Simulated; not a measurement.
# GeP: course of a relaxation

All numbers below come from DFT PBE, scalar-relativistic, plane waves, PAW. Settings: 420 eV cutoff, 16×16×16 k-mesh, Gaussian smearing of 0.10 eV, no spin polarisation.

What was changed in GeAs: As → P on all its sites, cell and atoms relaxed.

A cell with an odd number of electrons and no spin polarisation is a metal by construction and may be lower with spin.

Input:

```yaml
crystal:
  lattice:
    - [-1.8041034763, 1.8041034763, 2.9190033359]
    - [1.8041034763, -1.8041034763, 2.9190033359]
    - [1.8041034763, 1.8041034763, -2.9190033359]
  atoms:
    - { symbol: Ge, position: [-0.0022875656, -0.0022875656, 0.0] }
    - { symbol: P, position: [0.4162875656, 0.4162875656, 0.0] }
basis:
  ecutwfc: 420
kpoints:
  mp_grid: { grid: [16, 16, 16] }
hamiltonian:
  xc: pbe
scf:
  occupations: { method: gaussian, width: 0.1 }
output:
  forces: true
  stress: true
  eigenvalues: true
relax:
  adjacent_minimum: "off"
  f_tol: 0.01
  max_steps: 60
  cell: { stress_tol: 0.1 }
```

F is the free energy. Steps run on the plane waves of an earlier cell, but the last one, and at times one on the way, on a freshly chosen basis, so a repeated geometry can differ a little in energy.

Steps:

```tsv
step	F − F(1) (eV)	largest force component (eV/Å)	V (Å³/atom)	P (GPa)
1	0.0000	0.088	19.001	-2.84
2	-0.0133	0.044	18.332	-0.33
3	-0.0135	0.004	18.258	0.02
4	-0.0133	0.004	18.258	0.02
```

Relaxed structure:

```
CELL_PARAMETERS angstrom
-1.78304 1.78304 2.87145
1.78304 -1.78304 2.87145
1.78304 1.78304 -2.87145
ATOMIC_POSITIONS crystal
Ge 0.99708 0.99708 0.00000
P 0.41692 0.41692 0.00000
```

The structure is tetragonal, space group I4mm (No. 107). The conventional cell has a = 3.566 Å, b = 3.566 Å, c = 5.743 Å, α = 90.00°, β = 90.00°, γ = 90.00°. Ge (site symmetry 4mm) is surrounded by 5 P at 2.41 to 2.56 Å. P (site symmetry 4mm) is surrounded by 5 Ge at 2.41 to 2.56 Å.

The run converged. The run took roughly 50 core-seconds.